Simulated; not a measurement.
## B5H12NO12: field gradients at two levels of theory

Cell: a computed structure from the Materials Project (it need not be an observed phase), taken as it stands.

Space group Aea2 (No. 41); a = 11.4607, b = 11.1140, c = 9.3327 Å.

```csv
site,Wyckoff,site symmetry,x,y,z
B1,4a,..2,0.5000,0.0000,0.1043
B3,8b,1,0.3190,0.9025,0.1993
B7,8b,1,0.3002,0.5540,0.5175
H11,8b,1,0.1784,0.8248,0.2798
H15,8b,1,0.2587,0.6805,0.3732
H19,8b,1,0.5005,0.7421,0.7385
H23,8b,1,0.5093,0.8524,0.8474
H27,8b,1,0.0410,0.9394,0.0856
H31,8b,1,0.9383,0.4563,0.4570
N,4a,..2,0.0000,0.0000,0.0186
O37,8b,1,0.4376,0.9127,0.1978
O41,8b,1,0.4184,0.5688,0.5117
O45,8b,1,0.2486,0.9723,0.1110
O49,8b,1,0.2657,0.8211,0.2886
O53,8b,1,0.2235,0.6161,0.4326
O57,8b,1,0.4698,0.8234,0.7596
```

One atom of each set is listed; the run and its k-mesh use a cell of 60 atoms with edges of 11.46, 7.26, 7.26 Å.

First run. Level of theory: DFT, PBE, plane waves and PAW, scalar-relativistic, 420 eV cutoff, Γ-centred 2×3×3 k-points, Fermi–Dirac smearing 0.02 eV.

```csv
site,V_zz (10²¹ V/m²),η
B3,2.35,0.24
B7,2.34,0.20
H11,2.72,0.09
H15,3.21,0.09
H19,3.32,0.12
H23,3.35,0.12
H27,2.96,0.04
N,-0.26,0.39
O37,8.22,0.21
O41,8.34,0.21
O45,7.98,0.26
O49,9.67,0.50
O53,10.26,0.44
O57,-13.38,0.84
```

Second run. The same atoms and settings, except that the functional is r2SCAN and the cutoff is 500 eV.

**Question.** What does the second run give?

**Answer.** 

| site | V_zz | η | change of V_zz |
| --- | --- | --- | --- |
| B3 | 2.51 | 0.23 | +0.16 |
| B7 | 2.50 | 0.19 | +0.16 |
| H11 | 2.62 | 0.10 | -0.10 |
| H15 | 3.11 | 0.10 | -0.10 |
| H19 | 3.24 | 0.13 | -0.08 |
| H23 | 3.26 | 0.12 | -0.09 |
| H27 | 2.88 | 0.04 | -0.08 |
| N | -0.27 | 0.42 | -0.01 |
| O37 | 8.25 | 0.20 | +0.03 |
| O41 | 8.37 | 0.19 | +0.03 |
| O45 | 7.99 | 0.27 | +0.01 |
| O49 | 9.92 | 0.48 | +0.25 |
| O53 | 10.48 | 0.44 | +0.22 |
| O57 | -13.77 | 0.83 | -0.39 |

The largest change of V_zz is on O57, from -13.38 to -13.77. In per cent, |V_zz| changes by +7 on B, -4 to -3 on H, 0 to +3 on O (all sites that start above 0.5). The table leaves out 2 of the 16 sites, with |V_zz| up to 2.92; their tensors move by 0.08 at most along any direction. The statements above cover all sites.

The lattice is static: at room temperature ammonium and water may turn and average the couplings of their hydrogen.
For the second run: The largest force is 0.6 eV/Å, so the atoms aren't at the calculated equilibrium and relaxing them would move these values.

Of two timed runs behind this (inputs of 60 atoms), the shorter took 2.5 min of wall time and the longer 5.4 min, on one thread of Arm Neoverse V1. Launch command: `dft run input.yaml --threads 1 --pin off --max-ram 2560MiB --backend cpu --events-out ev --progress --plain --runs-dir out`. The hosts were shared, so the times are rough. The program was a development build.
